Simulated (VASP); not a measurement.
Crystal: SnF4.

```
CELL_PARAMETERS angstrom
-2.02500 2.02500 3.96500
2.02500 -2.02500 3.96500
2.02500 2.02500 -3.96500
ATOMIC_POSITIONS crystal
Sn 0.00000 0.00000 0.00000
F 0.23700 0.23700 0.00000
F 0.76300 0.76300 0.00000
F 0.50000 0.00000 0.50000
F 0.00000 0.50000 0.50000
```

```yaml
Program: VASP 6.6.1
Task: relaxation of cell and atoms
Functional: LDA
Potentials_or_basis: VASP PAW LDA potentials, release 64 (Sn_d, F)
Cutoff: 600 eV
k_mesh: 10 × 10 × 10
Occupations: gaussian, width 0.03 eV
Spin: no spin polarisation
```

At the start: pressure -0.1 GPa; volume 13.01 Å³/atom.

Question: Where does the relaxation end?

Answer: Over 14 steps the energy falls by 7.6 meV/atom and the volume is 12.23 Å³/atom (-6.0 %); space group I4/mmm (No. 139, to 0.05 Å).

Step by step:
```csv
step,energy change (eV),largest force (eV/Å),pressure (GPa),volume (Å³)
1,0.0000,0.3027,-0.08,65.04
2,-0.0025,0.0918,-1.27,64.97
3,-0.0031,0.0265,-0.94,64.99
4,-0.0072,0.0305,-0.73,64.64
5,-0.0173,0.0454,-0.03,63.58
6,-0.0263,0.0918,1.63,61.49
7,-0.0303,0.0629,1.30,61.39
8,-0.0370,0.0205,0.41,61.06
9,-0.0374,0.0470,0.16,60.95
10,-0.0376,0.0041,0.19,61.01
11,-0.0377,0.0096,0.24,61.02
12,-0.0377,0.0380,0.27,61.06
13,-0.0377,0.0187,0.28,61.04
14,-0.0378,0.0032,0.05,61.15
```

Final structure:
```yaml
crystal:
  lattice:
    - [-2.02190, 2.02190, 3.73951]
    - [2.02190, -2.02190, 3.73951]
    - [2.02190, 2.02190, -3.73951]
  atoms:
    - { symbol: Sn, position: [0.00000, 0.00000, 0.00000] }
    - { symbol: F, position: [0.25288, 0.25288, 0.00000] }
    - { symbol: F, position: [0.74712, 0.74712, 0.00000] }
    - { symbol: F, position: [0.50000, 0.00000, 0.50000] }
    - { symbol: F, position: [0.00000, 0.50000, 0.50000] }
```

The LDA cell relaxation behind this (5 atoms in its input) took 20 min of wall time on one MPI rank of Intel Xeon Platinum 8488C (Sapphire Rapids). Launch command: `mpirun -np 1 vasp_std > vasp.out`. The host was shared, so the time is rough.
